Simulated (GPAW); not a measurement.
FeO (Wuestite) in GPAW: the effect of starting spin order

Crystal: FeO (Wuestite).

```
Fe O
1.0
     0.00000    4.31080    4.31080
     2.15540    0.00000    2.15540
     2.15540    2.15540    0.00000
Fe O
2 2
Direct
  0.00000 0.00000 0.00000
  0.50000 0.00000 0.00000
  0.25000 0.50000 0.50000
  0.75000 0.50000 0.50000
```

Alike in all runs:

| Quantity | Value |
| --- | --- |
| Program | GPAW 26.7.0 |
| Task | single point |
| Functional | PBEsol |
| Potentials or basis | PAW data sets generated in the run's folder for this functional |
| Cutoff | 800 eV |
| Basis | pw |
| k mesh | 11 × 11 × 11 |
| Occupations | fermi-dirac, width 0.05 eV |

Question: One run gave: energy over the lowest run 726.6 meV/atom; pressure -32.6 GPa; final net moment 0.00 μB; final largest site moment 0.00 μB. Which starting spin order did it use?
A. fm
B. fm  larger moments
C. nm

Answer: C.

```tsv
starting spin order	spin	starting moments	energy over the lowest run (meV/atom)	pressure (GPa)	final net moment (μB)	final largest site moment (μB)
nm	no spin polarisation	-	726.6	-32.6	0.00	0.00
fm	collinear spin, ferromagnetic start	[3.0, 3.0, 0.0, 0.0] μB	0.0	-7.0	8.00	3.54
fm  larger moments	collinear spin, ferromagnetic start	[4.5, 4.5, 0.0, 0.0] μB	0.0	-7.0	8.00	3.54
```

Caveats: the pressure on the cell as given is tens of GPa (some runs).

Runs at the PBE level aren't shown here.

Run times: 3 timed runs behind this (PBEsol single point; inputs of 4 atoms) took 3 to 5.5 min of wall time each, on one thread of AMD EPYC 9R45 (Zen 5). The hosts were shared with other jobs.
